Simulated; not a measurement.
What does this script print? It uses the Python package of the program (0.2.0).

The script reads `gap.xyz`:
```text
4
Lattice="3.84171888 0.0 0.0 -1.92085944 3.32702615 0.0 0.0 0.0 6.33293273" Properties=species:S:1:pos:R:3 pbc="T T T"
Ga    1.92085946    1.10900871    3.16681145
Ga   -0.00000002    2.21801744    0.00034508
P     1.92085946    1.10900871    5.53463812
P    -0.00000002    2.21801744    2.36817176
```

`run_bands.py`:
```python
"""Band structure of GaP."""

from pathlib import Path

import dft as az
import numpy as np

structure = az.Crystal.from_extxyz("gap.xyz")

# vertices of the path, as fractions of the reciprocal vectors
path = [
    ("G", (0.0, 0.0, 0.0)),
    ("M", (0.5, 0.0, 0.0)),
    ("K", (0.33333, 0.33333, 0.0)),
    ("G", (0.0, 0.0, 0.0)),
    ("A", (0.0, 0.0, 0.5)),
    ("L", (0.5, 0.0, 0.5)),
    ("H", (0.33333, 0.33333, 0.5)),
    ("A", (0.0, 0.0, 0.5)),
]
calculation = (
    structure.calculation()
    .functional("LDA")
    .occupations("fixed")
    .kpoints(6, 6, 4, center="gamma")
    .pseudopotentials("paw")
    .basis(550)
    .band_structure([point for _, point in path], intervals=6)
    .scf(extra_bands=6)
    .forces()
    .populations()
)
history = []
result = calculation.session().plan().execute(on_event=lambda event: history.append(event["data"]["dr2_ev"]) if event["event"] == "scf_iter" else None)
rep = result.report
print("density residual by iteration (eV):", " ".join(f"{value:.1e}" for value in history[:40]))

print("%-22s %14.5f eV" % ("F = E - TS", rep["free_energy_ev"]))
print("%-22s %14.5f eV" % ("E", rep["internal_energy_ev"]))
print("%-22s %14.5f eV" % ("Harris-Foulkes", rep["harris_foulkes_ev"]))
print("%-22s %14.5f eV" % ("Fermi level", rep["fermi_energy_ev"]))

# forces in eV per angstrom
print("forces (eV/A)")
for site, force in zip(result.lattice.sites, rep["forces_ev_ang"]):
    print(f"  {site.symbol:2s} {force[0]:9.4f} {force[1]:9.4f} {force[2]:9.4f}")

files = Path(result.write_results("tables"))
print((files / "populations.tsv").read_text())

bands = result.band_structure()
fermi = bands.fermi_energy_ev
print(f"zero of the bands: {fermi:.3f} eV, the Fermi level found on the SCF mesh")
levels = bands.channels[0].eigenvalues_ev - fermi
filled = round(rep["n_electrons"]) // 2
valence, conduction = levels[:, filled - 1], levels[:, filled]
print("k (fractions)              top valence  bottom conduction (eV)")
for k, lo, hi in zip(bands.kpoints_frac, valence, conduction):
    print(f"{k[0]:7.3f} {k[1]:7.3f} {k[2]:7.3f} {lo:12.3f} {hi:13.3f}")
print(f"on this path: least direct gap {np.min(conduction - valence):.3f} eV, least gap {conduction.min() - valence.max():.3f} eV")
```

```console
$ python run_bands.py
density residual by iteration (eV): 3.1e-02 5.9e-03 4.0e-04 6.1e-05 6.4e-06 3.1e-07 5.5e-09
F = E - TS                -8867.46248 eV
E                         -8867.46248 eV
Harris-Foulkes            -8867.46248 eV
Fermi level                   6.94690 eV
forces (eV/A)
  Ga    0.0000    0.0000   -0.0067
  Ga    0.0000   -0.0000   -0.0067
  P     0.0000    0.0000    0.0067
  P     0.0000   -0.0000    0.0067
# site	symbol	l	j	q
# orbitals = lowdin
# n_electrons = 36.000000
# spilling = 0.002803
0	Ga	0_4S	-	1.097205
0	Ga	1_4P	-	1.904531
0	Ga	2_3D	-	9.983948
1	Ga	0_4S	-	1.097205
1	Ga	1_4P	-	1.904531
1	Ga	2_3D	-	9.983948
2	P	0_3S	-	1.324539
2	P	1_3P	-	3.639323
3	P	0_3S	-	1.324539
3	P	1_3P	-	3.639323

zero of the bands: 6.947 eV, the Fermi level found on the SCF mesh
k (fractions)              top valence  bottom conduction (eV)
  0.000   0.000   0.000        0.000         1.193
  0.083   0.000   0.000       -0.098         1.749
  0.167   0.000   0.000       -0.359         2.094
  0.250   0.000   0.000       -0.681         1.863
  0.333   0.000   0.000       -0.966         1.607
  0.417   0.000   0.000       -1.156         1.431
  0.500   0.000   0.000       -1.222         1.367
  0.472   0.056   0.000       -1.383         1.603
  0.444   0.111   0.000       -1.767         2.218
  0.417   0.167   0.000       -2.209         2.656
  0.389   0.222   0.000       -2.589         2.330
  0.361   0.278   0.000       -2.834         2.123
  0.333   0.333   0.000       -2.914         2.055
  0.278   0.278   0.000       -2.580         2.300
  0.222   0.222   0.000       -1.898         2.887
  0.167   0.167   0.000       -1.226         3.135
  0.111   0.111   0.000       -0.617         2.674
  0.056   0.056   0.000       -0.150         1.895
  0.000   0.000   0.000        0.000         1.193
  0.000   0.000   0.083       -0.029         1.215
  0.000   0.000   0.167       -0.111         1.283
  0.000   0.000   0.250       -0.235         1.395
  0.000   0.000   0.333       -0.386         1.549
  0.000   0.000   0.417       -0.549         1.743
  0.000   0.000   0.500       -0.713         1.969
  0.083   0.000   0.500       -0.848         2.455
  0.167   0.000   0.500       -1.173         2.704
  0.250   0.000   0.500       -1.542         2.295
  0.333   0.000   0.500       -1.855         1.883
  0.417   0.000   0.500       -2.059         1.615
  0.500   0.000   0.500       -2.130         1.522
  0.472   0.056   0.500       -2.030         1.662
  0.444   0.111   0.500       -1.956         1.941
  0.417   0.167   0.500       -1.892         2.158
  0.389   0.222   0.500       -1.831         2.277
  0.361   0.278   0.500       -1.783         2.328
  0.333   0.333   0.500       -1.764         2.336
  0.278   0.278   0.500       -1.863         2.396
  0.222   0.222   0.500       -2.126         2.689
  0.167   0.167   0.500       -2.220         3.052
  0.111   0.111   0.500       -1.463         3.151
  0.056   0.056   0.500       -0.906         2.583
  0.000   0.000   0.500       -0.713         1.969
on this path: least direct gap 1.193 eV, least gap 1.193 eV
```

Reading the output:
- Total energies depend on the potentials; only differences at equal settings carry meaning. A total without «per atom» is that of the cell as typed.
- Semilocal gaps usually lie well under measured ones.
- The computed bands are complete only to about 4.3 eV above the Fermi level.
- With fixed filling the reported Fermi level is the top filled level among the k-points of the SCF.
- Only differences from the Fermi energy are physical; the zero of the scale is a convention.
- The structure comes from a database of computed cells and needn't be a stable or known phase.
- Gaps and levels are Kohn-Sham values on a finite set of k-points, without spin-orbit coupling.
- Finished in 11 s on 1 thread of Arm Neoverse V2, on a shared host, peak memory 0.41 GiB.
